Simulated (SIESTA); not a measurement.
# SnS under changes of volume

One of the cells (24.192 Å³/atom); the others are scaled copies at fixed shape and fractional positions:

```xyz
8
Lattice="11.2000 0.0000 0.0000 0.0000 3.9870 0.0000 0.0000 0.0000 4.3340" Properties=species:S:1:pos:R:3 pbc="T T T"
Sn    9.8627    2.9903    3.8148
Sn    6.9373    0.9968    1.6478
Sn    4.2627    2.9903    2.6862
Sn    1.3373    0.9968    0.5192
S     1.6710    2.9903    2.2567
S     3.9290    0.9968    0.0897
S     7.2710    2.9903    4.2443
S     9.5290    0.9968    2.0773
```

* Program: SIESTA 5.4.2
* Functional: PBE
* Potentials or basis: PseudoDojo 0.4 standard (PBE files)
* Basis: TZDP (energy shift 0.002 Ry)
* Grid cutoff: 500 Ry
* Energy shift: 0.002 Ry
* k mesh: 3 × 7 × 6
* Occupations: fermi-dirac, width 0.05 eV
* Spin: no spin polarisation

```csv
volume (Å³/atom),energy over the lowest point (meV/atom),pressure (GPa),gap on the mesh (eV),largest force (eV/Å)
22.740,63.17,7.9,0.74,0.722
23.224,42.00,6.2,0.83,0.566
23.708,25.68,4.7,0.90,0.415
24.192,13.74,3.3,0.97,0.270
24.675,?,?,?,?
25.159,1.27,0.9,1.05,0.087
25.643,0.00,-0.1,1.07,0.101
```

**Question.** What does the run at 24.675 Å³/atom give?

**Answer.** Energy over the lowest point 5.70 meV/atom; pressure 2.1 GPa; gap on the mesh 1.02 eV; largest force 0.168 eV/Å.

Worked out: A Birch-Murnaghan fit of order 3 (a polynomial in V^(-2/3)) to the other rows has its minimum at 25.61 Å³/atom with B0 = V·E''(V) = 51 GPa and B' = 4.4 at fixed shape and positions, which overstates the stiffness. It gives 5.74 meV/atom at 24.675 Å³/atom, against the run's 5.70, and -dE/dV = 2.0 GPa, against 2.1. A parabola through the other rows of the gap, of slope 2.1 eV per unit of ln V there, gives 1.01 eV, against the run's 1.02.

Energies are extrapolated to zero smearing.

Caveats: semicore shells carry a single zeta, which can move pressures by several GPa and volumes by a few percent; spin-orbit coupling is left out, which moves the levels of the heavy elements; an odd mesh through Γ misses points on the zone boundary, where band edges often lie; the basis of atomic orbitals isn't converged, which shifts pressures, moduli and gaps.

Cost: 7 timed runs behind this (PBE single point; inputs of 8 atoms) needed 3.9 to 4.2 min of wall time each (median 4 min), on one thread of Arm Neoverse V2. Launch command of the longest: `siesta < SnS.fdf > SnS.out 2>&1`. The hosts were shared with other jobs.
